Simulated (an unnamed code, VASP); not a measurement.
**One calculation of AlCu3, two programs**

INCAR

```
SYSTEM = AlCu3
ALGO     = Normal         ! electronic algorithm
EDIFF    = 1E-7           ! SCF threshold, eV
ENCUT    = 520            ! plane-wave cutoff, eV
GGA      = PE             ! functional
ISIF     = 2              ! what is computed and relaxed
ISMEAR   = -1             ! smearing method
LASPH    = .True.         ! aspherical terms in the spheres
LCHARG   = .False.        ! write CHGCAR
LREAL    = .False.        ! projectors in reciprocal space
LWAVE    = .False.        ! write WAVECAR
NBANDS   = 26             ! bands
NELM     = 100            ! most SCF steps
PREC     = Accurate       ! precision mode
SIGMA    = 0.05           ! smearing width, eV
```

The input KPOINTS:

```
k-points
0
Gamma
  8 8 8
  0 0 0
```

Contents of POSCAR:

```
AlCu3
1.0
    0.0000000000      2.9446530347      2.9446530347
    2.9446530347      0.0000000000      2.9446530347
    2.9446530347      2.9446530347      0.0000000000
Cu Al
3 1
Direct
    0.7500000000      0.7500000000      0.7500000000
    0.2500000000      0.2500000000      0.2500000000
    0.5000000000      0.5000000000      0.5000000000
    0.0000000000      0.0000000000      0.0000000000
```

The input input.yaml:

```yaml
crystal:
  lattice:
    - [0.0, 2.9446530347, 2.9446530347]
    - [2.9446530347, 0.0, 2.9446530347]
    - [2.9446530347, 2.9446530347, 0.0]
  atoms:
    - { symbol: Cu, position: [0.75, 0.75, 0.75] }
    - { symbol: Cu, position: [0.25, 0.25, 0.25] }
    - { symbol: Cu, position: [0.5, 0.5, 0.5] }
    - { symbol: Al, position: [0.0, 0.0, 0.0] }
hamiltonian:
  xc: pbe
  pseudopotentials: { kind: paw }
kpoints:
  mp_grid: { grid: [8, 8, 8] }
scf:
  occupations: { method: fermi_dirac, width: 0.05 }
output:
  forces: true
  stress: true
  eigenvalues: true
```

Change from the starting cell: volume scaled by 1.06.

Alike in both runs: task single point; functional PBE; k mesh 8 × 8 × 8; occupations fermi-dirac, width 0.05 eV; no spin polarisation.

```csv
,VASP,unnamed code
version,VASP 6.6.1,unnamed code
potentials or method,"VASP PAW PBE potentials, release 64 (Cu, Al)",unnamed-code PAW
plane-wave cutoff (eV),520,420
valence electrons in the cell,36,60
```

```tsv
	VASP	unnamed code	unnamed code less VASP
gap on the k mesh at the Fermi level (eV)	none	none	-
pressure (GPa)	-2.0	-2.3	-0.38
```

A gap of «none» marks a metal or a gap that the smearing closes. With one functional, cell and mesh, what is left measures potentials, basis and numerics. The two sets of potentials don't hold the same shells in valence.

Time and hardware:

- unnamed code: 1.2 s of wall time on 2 threads of an Arm Neoverse V2, started by `dft run input.yaml --threads 2 --pin off --max-ram 5120MiB --backend cpu --events-out ev --progress --plain --runs-dir out`.

Each time is that of a single run on a shared host, so it is rough. A run may also have computed things that aren't shown. The unnamed code was a development build. These times show the scale of the cost.
